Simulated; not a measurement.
## ZrS₂ — electric field gradients

The cell is a Materials Project structure (computed, not necessarily an observed phase), atoms as given.

```
CELL_PARAMETERS angstrom
3.69138 0.00000 0.00000
-1.84569 3.19683 0.00000
0.00000 0.00000 6.04108
ATOMIC_POSITIONS crystal
Zr 0.00000 0.00000 0.00000
S 0.66667 0.33333 0.76209
S 0.33333 0.66667 0.23791
```

Atom numbers follow the list; atoms alike are taken as one site, whose name carries the number of the first.

Level of theory: DFT, PBE, plane waves and PAW, scalar-relativistic, 420 eV cutoff, Γ-centred 10×10×6 k-points, Fermi–Dirac smearing 0.01 eV.

Conventions: |V_zz| ≥ |V_yy| ≥ |V_xx|, η = (V_xx − V_yy)/V_zz, C_Q = eQV_zz/h.

⁹¹Zr: I = 5/2, Q = -176.0 mb; ³³S: I = 3/2, Q = -69.40 mb. Q values from Pyykkö, Mol. Phys. 116, 1328 (2018).

Question: Give the quadrupolar parameters of the distinct sites.

Answer: 

```tsv
site	atoms (order as listed)	first shell	V_xx, V_yy, V_zz (10²¹ V/m²)	η	C_Q (MHz)
Zr	1	6 S at 2.57 Å	0.26, 0.26, -0.51	0.00	2.19
S	2, 3	3 Zr at 2.57 Å	0.13, 0.13, -0.27	0.00	0.449
```

An axis of threefold or higher order runs through Zr and S, so V_zz lies along it and η is zero.

Without spin–orbit coupling (the program notes it for Zr) the gradients can shift by some per cent, and by up to a factor of two, as the program warns.

The run took 7.3 s of wall time (7.3 s of CPU time) and 0.41 GiB at its peak, on 1 thread of Arm Neoverse V2 (aarch64; 8 cores open to the job, memory cap 3.0 GiB, no GPU), a shared host with a load of 0.6 a core.
